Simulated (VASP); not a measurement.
Crystal: HfCo.

```xyz
4
Lattice="1.5830 -4.6988 0.0000 1.5830 4.6988 0.0000 0.0000 0.0000 4.1800" Properties=species:S:1:pos:R:3 pbc="T T T"
Hf    1.5830    3.3783    1.0450
Hf    1.5830   -3.3783    3.1350
Co    1.5830    0.7972    1.0450
Co    1.5830   -0.7972    3.1350
```

The cell comes from a database or a generator and needn't be the stable form of this composition.

Base run:

```yaml
Program: VASP 6.6.1
Functional: LDA
Potentials_or_basis: VASP PAW LDA potentials, release 64 (Hf_pv, Co)
Cutoff: 520 eV
k_mesh: 7 × 7 × 5
Occupations: fermi-dirac, width 0.05 eV
Spin: collinear spin, antiferromagnetic start
Starting_moments: "[0.0, 0.0, 2.0, -2.0] μB"
Hubbard_terms: Co d U = 8 eV, Hf d U = 8 eV
```

Its results: band gap on the k mesh none (metal or under the smearing width); pressure 24.1 GPa; net moment 0.00 μB per cell; site moments Hf +0.06, -0.06; Co +1.68, -1.68 μB; largest force 0.422 eV/Å.

The run is repeated on the same cell with these changes: hubbard terms from Co d U = 8 eV, Hf d U = 8 eV to Co d U = 3 eV, Hf d U = 3 eV. What comes out?

Band gap on the k mesh none (metal or under the smearing width); pressure -2.5 GPa; net moment 0.00 μB per cell; site moments Hf -0.05, +0.05; Co -0.63, +0.63 μB; largest force 0.090 eV/Å.

Caveats: the U is typed as a test and isn't derived for this compound.

Time and hardware: of two timed runs behind this (LDA+U single point; inputs of 4 atoms), the shorter took 3.2 min of wall time and the longer 4.5 min, on one MPI rank of AMD EPYC 9R45 (Zen 5). Launch command: `mpirun -np 1 vasp_std > vasp.out`. The hosts were shared with other jobs, which can slow a run.
